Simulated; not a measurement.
Zr3O: levels along high-symmetry lines

```
CELL_PARAMETERS angstrom
5.61720 0.00000 0.00000
-2.80860 4.86464 0.00000
0.00000 0.00000 5.18500
ATOMIC_POSITIONS crystal
Zr 0.33330 0.00000 0.00000
Zr 0.33330 0.33330 0.50000
Zr 0.00000 0.33330 0.00000
Zr 0.66670 0.00000 0.50000
Zr 0.66670 0.66670 0.00000
Zr 0.00000 0.66670 0.50000
O 0.33333 0.66667 0.25000
O 0.66667 0.33333 0.75000
```

Atoms are numbered in the order listed.

Conventional cell: a = 5.617 Å, b = 5.617 Å, c = 5.185 Å, α = 90.00°, β = 90.00°, γ = 120.00°. Zr (atom 1) is surrounded by 2 O at 2.28 Å. O (atom 7) is surrounded by 6 Zr at 2.28 Å.

The cell is COD entry 1521833, as deposited and not checked against the literature; nothing was relaxed. Its inner coordinates are ideal values, not refined ones.

All numbers below come from DFT, PBE, all-electron LAPW, scalar-relativistic.

Numerical set-up: a Γ-centred 4×4×4 k mesh, Fermi–Dirac smearing of 0.03 eV, basis error target 1 meV/atom, no spin polarisation; the mesh is coarse along some axis.

Points in fractions of the reciprocal vectors of this cell: Γ (0, 0, 0), M (0.5, 0, 0), K (0.333, 0.333, 0), A (0, 0, 0.5), L (0.5, 0, 0.5), H (0.333, 0.333, 0.5). The path joins them by straight lines in the order Γ–M–K–Γ–A–L–H–A–L; legs that retrace an earlier one aren't tabulated. Energies are in eV from the Fermi level.

Task: Is there a gap?

Result: none: bands cross the Fermi level, a metal.

Task: List the levels between -20 and 4 eV at the symmetry points.

Result: 
Γ: -19.61, -7.07, -6.67 (×2), -6.44 (×2), -6.12, -4.60, -1.83, -1.43, -1.36 (×2), -1.34, -0.95 (×2), 0.13, 0.66 (×2), 0.78, 0.84 (×2), 1.38 (×2), 1.92 (×2), 2.45, 2.65, 3.41 (×2), 3.90
M: -19.88, -7.20, -7.18, -6.77, -6.31, -6.20, -6.05, -2.81, -2.69, -2.26, -1.66, -1.55, -1.40 (×2), -0.83, -0.62, -0.43, 0.62, 0.93, 1.16, 1.41, 2.03, 2.06, 2.24, 2.49, 2.86, 2.98, 3.32, 3.43, 3.65, 3.89, 3.91
K: -7.31, -7.02 (×2), -6.18 (×2), -6.03, -2.72, -2.37 (×2), -1.76 (×2), -1.65, -1.46, -0.71 (×2), -0.34, 0.86 (×2), 0.93, 1.79, 2.06 (×2), 2.70 (×2), 3.06, 3.48, 3.54 (×2), 3.65, 3.74 (×2)
A: -7.27 (×2), -6.73 (×2), -5.97 (×2), -2.61 (×2), -1.25 (×2), -1.04 (×2), -0.20 (×2), -0.04 (×2), 0.03 (×2), 0.07 (×2), 1.67 (×2), 2.00 (×2), 2.37 (×2), 3.70 (×4), 3.71 (×2)
L: -6.89 (×2), -6.61 (×2), -6.34 (×2), -2.33 (×2), -2.06 (×2), -1.04 (×2), -0.88 (×2), -0.38 (×2), 0.14 (×2), 1.03 (×2), 1.63 (×2), 1.75 (×2), 2.89 (×2), 3.72 (×2), 3.99 (×2)
H: -6.71 (×2), -6.68 (×2), -6.46 (×2), -2.34 (×2), -2.09 (×2), -0.98 (×2), -0.97 (×2), -0.58 (×2), 0.27 (×2), 1.17 (×2), 1.96 (×2), 2.06 (×2), 3.14 (×2), 3.45 (×2), 3.71 (×2)

Timing: the run behind this (8 atoms in its input) took 2.1 min of wall time on 4 threads (processor not recorded). The program was a development build.
